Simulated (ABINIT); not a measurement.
AlAs in ABINIT: the effect of potentials

Crystal: AlAs.

```
As Al
1.0
     0.00000    2.83040    2.83040
     2.83040    0.00000    2.83040
     2.83040    2.83040    0.00000
As Al
1 1
Cartesian
  4.2456 4.2456 4.2456
  0.0000 0.0000 0.0000
```

Alike in all runs:

```yaml
Program: ABINIT 10.8.3 (patched build)
Task: band structure
Functional: r2SCAN
k_mesh: 8 × 8 × 8
Occupations: fermi-dirac, width 0.05 eV
Spin: no spin polarisation
```

```csv
potentials,cutoff,gap on the mesh (eV),pressure (GPa)
"unnamed-code PAW PBE default generated set, frozen core",490 eV,1.80,0.6
JTH PAW PBE v2.0,490 eV,1.80,0.5
unnamed-code NC r2SCAN,1469 eV,1.80,0.6
SG15 NC PBE v1.2,1143 eV,?,?
PseudoDojo NC SR PBE v0.4.1 standard,1361 eV,1.81,0.5
```

What does the run with potentials SG15 NC PBE v1.2 give?

gap on the mesh 1.70 eV; pressure 2.0 GPa.

Caveats: the PAW data sets were made with another functional, which shifts forces and pressure a little (some runs); the potentials were made for another functional, which shifts forces and pressure (some runs); the atomic spheres overlap (some runs); a meta-GGA on potentials with a model core is unreliable (some runs).

The runs don't all hold the same shells in valence.

Cost: 5 timed runs behind this (r2SCAN band structure; inputs of 2 atoms) took 52 s to 12 min of wall time each (median 2.3 min), on 4 MPI ranks of Arm Neoverse V1. Launch command: `mpirun --bind-to none -np 4 abinit run.abi > log 2>&1`. The hosts were shared, so the times are rough.
